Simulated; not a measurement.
# LuH2 (Fm-3m): a run that goes wrong, beside a sound one

A flawed run on LuH2 and a sound one for comparison.

Everything below comes from runs of the program. Logs are shortened: lines on timing, memory, paths and dates and some standing lists are left out, and cuts for length are marked.

## 1. The structure

The structure is cubic, space group Fm-3m (No. 225). The conventional cell has a = 5.033 Å, b = 5.033 Å, c = 5.033 Å, α = 90.00°, β = 90.00°, γ = 90.00°. Lu (site symmetry m-3m) has 8 H at 2.18 Å as nearest neighbours. H (site symmetry -43m) is surrounded by 4 Lu at 2.18 Å.

## 2. A run with an altered input

The input, input.yaml:

```yaml
crystal:
  lattice:
    - [0.0, 2.5165, 2.5165]
    - [2.5165, 0.0, 2.5165]
    - [2.5165, 2.5165, 0.0]
  atoms:
    - { symbol: Lu, position: [0.0, 0.0, 0.0] }
    - { symbol: H, position: [0.75, 0.75, 0.75] }
    - { symbol: H, position: [0.25, 0.25, 0.25] }
hamiltonian:
  xc: PBE-sol
  pseudopotentials: { kind: paw }
kpoints:
  mp_grid: { grid: [9, 9, 9] }
scf:
  occupations: { method: fermi_dirac, width: 0.05 }
  max_iter: 60
output:
  forces: true
  stress: true
  eigenvalues: true
relax:
  f_tol: 0.01
  max_steps: 40
  cell: { stress_tol: 0.05 }
```

Potentials or basis: built-in PAW.

On the command line:

```bash
> dft run input.yaml --threads 2 --pin off --max-ram 5632MiB --backend cpu --events-out ev --progress --plain --runs-dir out
```

Output:

```text
Error: YAML parse error: error: line 11 column 7: hamiltonian.xc: unknown variant `PBE-sol`, expected one of `lda`, `lda-pw`, `pw92`, `pbe`, `pbesol`, `rpbe`, `revpbe`, `blyp`, `pbe0`, `revpbe0`, `b3lyp`, `b3lyp5`, `hse06`, `wpbeh`, `hiss`, `lc_wpbe`, `cam_b3lyp`, `hf`, `r2scan`, `r2scanh`, `r2scan0`, `r2scan50`
  --> <input>:11:7
   |
 9 |     - { symbol: H, position: [0.25, 0.25, 0.25] }
10 | hamiltonian:
11 |   xc: PBE-sol
   |       ^ hamiltonian.xc: unknown variant `PBE-sol`, expected one of `lda`, `lda-pw`, `pw92`, `pbe`, `pbesol`, `rpbe`, `revpbe`, `blyp`, `pbe0`, `revpbe0`, `b3lyp`, `b3lyp5`, `hse06`, `wpbeh`, `hiss`, `lc_wpbe`, `cam_b3lyp`, `hf`, `r2scan`, `r2scanh`, `r2scan0`, `r2scan50`
12 |   pseudopotentials: { kind: paw }
13 | kpoints:
   |
```

It took 0.03 s on 2 threads of Arm Neoverse V1, shared host; peak memory 0.021 GiB.

The input was rejected before any iteration. The input was made wrong on purpose: an unknown functional (hamiltonian.xc = PBE-sol).

## 3. Relaxation of cell and atoms, LDA

input.yaml: that of step 2 with these lines changed.

```diff
@@ -10,3 +10,3 @@
 hamiltonian:
-  xc: PBE-sol
+  xc: lda
   pseudopotentials: { kind: paw }
@@ -16,3 +16,2 @@
   occupations: { method: fermi_dirac, width: 0.05 }
-  max_iter: 60
 output:
```

Potentials or basis: built-in PAW.

On the command line:

```bash
> dft run input.yaml --threads 2 --pin off --max-ram 5632MiB --backend cpu --events-out ev --progress --plain --runs-dir out
```

Wall time 5.5 s (2 threads of Arm Neoverse V1, shared host); peak memory 0.3 GiB.

Results (log left out):

* Free energy: -14526.5099 eV
* Relaxed volume: 9.87 Å³/atom
* Relaxed cell: a = 3.472 Å, b = 3.472 Å, c = 3.472 Å, α = 60.00°, β = 60.00°, γ = 60.00°
* Space group after relaxing (to 0.05 Å): Fm-3m (No. 225)
* Energy gained by relaxing: 16.9 meV/atom
* Ionic steps: 5
* Pressure after relaxing: 0.0 GPa
* Band gap on the k mesh: none (metal or under the smearing width)

The path:
| step | energy change (eV) | largest force (eV/Å) | volume (Å³) |
| --- | --- | --- | --- |
| 1 | 0.0000 | 0.0000 | 31.87 |
| 2 | -0.0519 | 0.0000 | 29.83 |
| 3 | -0.0527 | 0.0000 | 29.58 |
| 4 | -0.0527 | 0.0000 | 29.60 |
| 5 | -0.0508 | 0.0000 | 29.60 |

Final structure:
```xyz
3
Lattice="0.0000 2.4553 2.4553 2.4553 0.0000 2.4553 2.4553 2.4553 0.0000" Properties=species:S:1:pos:R:3 pbc="T T T"
Lu    0.0000    0.0000    0.0000
H     3.6830    3.6830    3.6830
H     1.2277    1.2277    1.2277
```

Levels at points of the mesh, in eV from the Fermi level:
```csv
k point,band 11,band 12,band 13,band 14,band 15,band 16
"(0.00, 0.00, 0.00)",-4.62,-4.62,-0.11,1.43,1.43,1.43
```

Caveat: the plane-wave basis is chosen anew once the cell has moved, so the energies of steps on either side of that aren't comparable; the PAW data sets come from PBE, with cores solved anew for the run's functional, which leaves a small shift of forces and pressure. Zero-point motion and thermal expansion aren't in these numbers.
